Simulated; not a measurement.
ZrRu: pressure and energy less free atoms against volume per atom

All results are calculated. Periodic Kohn-Sham DFT of a crystal at fixed atoms; pressure and stress are positive in compression; the energy is the free energy less that of spherical unpolarised free atoms; site moments are those in the method's own spheres, positive along +z.

Cell of the first row (space group Pm-3m, No. 221):
```
ZrRu
1.0
      3.1837     0.0000     0.0000
      0.0000     3.1837     0.0000
      0.0000     0.0000     3.1837
Zr Ru
1 1
Direct
  0.50000 0.50000 0.50000
  0.00000 0.00000 0.00000
```

Settings of every row: method all-electron LAPW; functional PBEsol; relativity scalar; k mesh 13x13x13; filling fermi-dirac; smearing width 0.08 eV; basis error target 0.25 meV/atom; nucleus gaussian.

Atom start moment: 0 on all atoms.

```csv
row,volume per atom (Å³),pressure (GPa),energy less free atoms (eV/atom)
1,16.134,9.945,-9.626
2,16.478,5.116,-9.642
3,16.821,0.762,-9.6483
4,16.992,-1.251,-9.648
5,17.164,?,?
6,17.336,-4.973,-9.6413
7,17.507,-6.691,-9.635
8,17.851,-9.867,-9.6172
9,18.194,-12.722,-9.5929
```

Question: what pressure and energy less free atoms should row 5 give?

Worked fit of pressure. Take u = (V_r/V)^(2/3) − 1 with V_r = 17.164 Å³ an atom, which is twice the finite (Eulerian) strain; such expansions in the strain, on which the Birch-Murnaghan equation of state is built, carry the rest volume and the bulk modulus. The shown rows have u = 0.04212, 0.02757, 0.01355, 0.00674, -0.00663, -0.0131, -0.02582, -0.03811. Least squares give pressure = −3.16 + 279.422 × u + 751.91 × u² GPa; a straight line predicts inner rows, each left out in turn, worse (root mean square 0.38 against 0.007 GPa). The rows lie off it by 0.002, 0.001, -0.002, -0.008, 0.007, 0.000, 0.006, -0.005 (root mean square 0.0048 GPa). The pressure vanishes at u = 0.0110, or V = 16.89 Å³ an atom, and there the bulk modulus at fixed shape and fractions is B = −V dP/dV = (2/3)(1 + u) dP/du = 199 GPa. The withheld row has u = 0, so the fit gives −3.16 + 279.422 × (0) + 751.91 × (0)² = -3.160 GPa.

The calculation gave -3.161 GPa. The fit lies 0.001 GPa (0.0044 % of the column's range) above it, one unit of the last digit.

Worked fit of energy less free atoms. Take u = (V_r/V)^(2/3) − 1 with V_r = 17.164 Å³ an atom, which is twice the finite (Eulerian) strain; such expansions in the strain, on which the Birch-Murnaghan equation of state is built, carry the rest volume and the bulk modulus. The shown rows have u = 0.04212, 0.02757, 0.01355, 0.00674, -0.00663, -0.0131, -0.02582, -0.03811. Least squares give energy less free atoms = −9.64564 − 0.5053 × u + 23.066 × u² eV/atom; a straight line predicts inner rows, each left out in turn, worse (root mean square 0.012 against 4.9e-05 eV/atom). The rows lie off it by 0.0000, 0.0000, 0.0000, 0.0000, 0.0000, 0.0001, 0.0000, 0.0000. Its lowest point lies at u = 0.0110, or V = 16.89 Å³ an atom, and the curvature there gives the bulk modulus at fixed shape and fractions, B = (4/9)(1 + u)² E″(u)/V = 199 GPa. The withheld row has u = 0, so the fit gives −9.64564 − 0.5053 × (0) + 23.066 × (0)² = -9.6456 eV/atom.

The calculation gave -9.6456 eV/atom. The fit meets it to the printed digit.

Time and hardware: 9 timed runs behind this (inputs of 2 atoms) took 30 to 66 s of wall time each (median 47 s), on one thread of Intel Xeon 6975P-C (Granite Rapids) or Intel Xeon Platinum 8488C (Sapphire Rapids). Launch command: `dft run input.yaml --threads 1 --pin off --max-ram 3072MiB --backend cpu --events-out ev --progress --plain --runs-dir out`. The hosts were shared, and the program was a development build.
